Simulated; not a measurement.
## Se: stiffness from a series of strains

```xyz
6
Lattice="5.6810 3.2799 1.4763 -5.6810 3.2799 1.4763 0.0000 -6.5599 1.4763" Properties=species:S:1:pos:R:3 pbc="T T T"
Se    0.6712   -4.5696    2.0098
Se    3.6218    2.8661    2.0098
Se   -4.2930    1.7035    2.0098
Se   -0.6712    4.5696    2.4192
Se   -3.6218   -2.8661    2.4192
Se    4.2930   -1.7035    2.4192
```

Atom numbers follow the list: Se1, Se2, Se3, Se4, Se5, Se6.

The cell is COD entry 9013138, as deposited and not checked against the literature; nothing was relaxed.

Method: DFT, PBE, all-electron LAPW, scalar-relativistic.

Sampling and basis: a Γ-centred 6×6×6 k mesh, Fermi–Dirac smearing of 0.01 eV, basis error target 1 meV/atom, no spin polarisation.

The strain is applied along the Cartesian axes of the cell as listed (the other components stay zero). Fractional coordinates are held (clamped ions).

σ is the change of stress from the unstrained cell, whose pressure is 2.68 GPa (positive in compression); in σ tension is positive, so slopes are stress–strain coefficients at that pressure.

Only quantities that a quadratic follows smoothly over the whole series are listed; rougher ones are left out.

```tsv
εzz	σzz (GPa)	σxx (GPa)
-0.0300	-1.17	-1.22
-0.0100	-0.37	-0.39
0.0000	0.00	0.00
0.0100	0.36	0.38
0.0200	0.71	0.74
0.0300	1.05	1.08
```

Question: Fit the series and read off the stiffness at zero strain.

Answer: Least-squares fits y = p0 + p1 x + p2 x² to the rows give σzz (GPa): p1 = 36.9, p2 = -68; σxx (GPa): p1 = 38.4, p2 = -80. So C33 = 37 GPa and C13 = 38 GPa, for these axes.

Question: One run, at εzz = -0.0200, is withheld. Predict its row.

Answer: The fits give -0.77, -0.80; the run gave -0.76, -0.80.

Run times: 7 timed runs behind this (inputs of 6 atoms) needed 51 to 71 s of wall time each (median 55 s), on 2 threads of Intel Xeon 6975P-C (Granite Rapids). Launch command: `dft run input.yaml --threads 2 --pin off --max-ram 6144MiB --backend cpu --events-out ev --progress --plain --runs-dir out`. The hosts were shared, so the times are rough. The program was a development build.
